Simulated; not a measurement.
Rough cost of magnetic runs on MnRh (P4/mmm), 2 threads of AMD EPYC 7R43 64-Core Processor (Zen 3), on a shared host.

```
CELL_PARAMETERS angstrom
2.77893 2.77893 0.00000
0.00000 0.00000 3.56000
2.77893 -2.77893 0.00000
ATOMIC_POSITIONS crystal
Mn 0.00000 0.00000 0.00000
Mn 0.50000 0.00000 0.50000
Rh 0.50000 0.50000 0.00000
Rh 0.00000 0.50000 0.50000
```

```csv
run,"functional, mesh",k points solved,bands,iterations,wall time (s),peak memory (GiB)
LAPW: start Mn1↑ Mn2↓,"PBE, 8×9×8",75,56,14,100,1.2
PAW: no spin polarisation,"PBE, 8×9×8",75,39,7,5.2,0.47
PAW: start Mn1↑ Mn2↓,"PBE, 8×9×8",75,44,12,27,0.58
LAPW: parallel moments,"PBE, 8×9×8",75,56,16,190,1.2
PAW: parallel moments,"PBE, 8×9×8",75,44,14,35,0.58
```

**Question.** Roughly how much dearer is an iteration by LAPW than by PAW among the runs with the first row's mesh and spin treatment (collinear)?

**Answer.** About 4 times (medians of wall time over iterations; times from a shared host are rough).
